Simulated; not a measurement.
# SnS under changes of volume

One of the cells (24.192 Å³/atom); the others are scaled copies at fixed shape and fractional positions:

```
Sn S
1.0
    11.20000    0.00000    0.00000
     0.00000    3.98700    0.00000
     0.00000    0.00000    4.33400
Sn S
4 4
Direct
  0.88060 0.75000 0.88020
  0.61940 0.25000 0.38020
  0.38060 0.75000 0.61980
  0.11940 0.25000 0.11980
  0.14920 0.75000 0.52070
  0.35080 0.25000 0.02070
  0.64920 0.75000 0.97930
  0.85080 0.25000 0.47930
```

```yaml
Program: an electronic-structure code
Functional: exchange-only PBE
Potentials_or_basis: built-in PAW
Cutoff: "420 eV (not typed: the program's choice for these potentials)"
k_mesh: 3 × 7 × 6
Occupations: fermi-dirac, width 0.05 eV
Spin: no spin polarisation
```

```tsv
volume (Å³/atom)	energy over the lowest point (meV/atom)	pressure (GPa)	gap on the mesh (eV)	largest force (eV/Å)
22.740	236.43	18.5	0.89	0.891
23.224	183.73	16.4	0.97	0.731
23.708	137.00	14.5	1.04	0.582
24.192	95.71	12.8	1.11	0.441
24.675	59.39	11.3	1.17	0.310
25.159	?	?	?	?
25.643	0.00	8.5	1.24	0.128
```

What does the run at 25.159 Å³/atom give?

Energy over the lowest point 27.62 meV/atom; pressure 9.8 GPa; gap on the mesh 1.21 eV; largest force 0.202 eV/Å.

Worked out: A Birch-Murnaghan fit of order 3 (a polynomial in V^(-2/3)) to the other rows has no minimum within the range. It gives 27.61 meV/atom at 25.159 Å³/atom, against the run's 27.62, and -dE/dV = 9.8 GPa, against 9.8. A parabola through the other rows of the gap, of slope 2.07 eV per unit of ln V there, gives 1.21 eV, against the run's 1.21.

Energies are extrapolated to zero smearing.

Caveats: odd divisions of the mesh miss points on the zone boundary, where band edges often lie, so the gap on the mesh can be too wide; spin-orbit coupling is left out, which moves the levels of the heavy elements; the PAW data sets come from PBE, with cores solved anew for the run's functional, which leaves a small shift of forces and pressure.

A mesh can miss the band edges.

Cost: 7 timed runs behind this (inputs of 8 atoms) needed 9.5 to 14 s of wall time each (median 10 s), on 2 threads of Arm Neoverse V2. Launch command: `dft run input.yaml --threads 2 --pin off --max-ram 5120MiB --backend cpu --events-out ev --progress --plain --runs-dir out`. The hosts were shared with other jobs. The program was a development build.
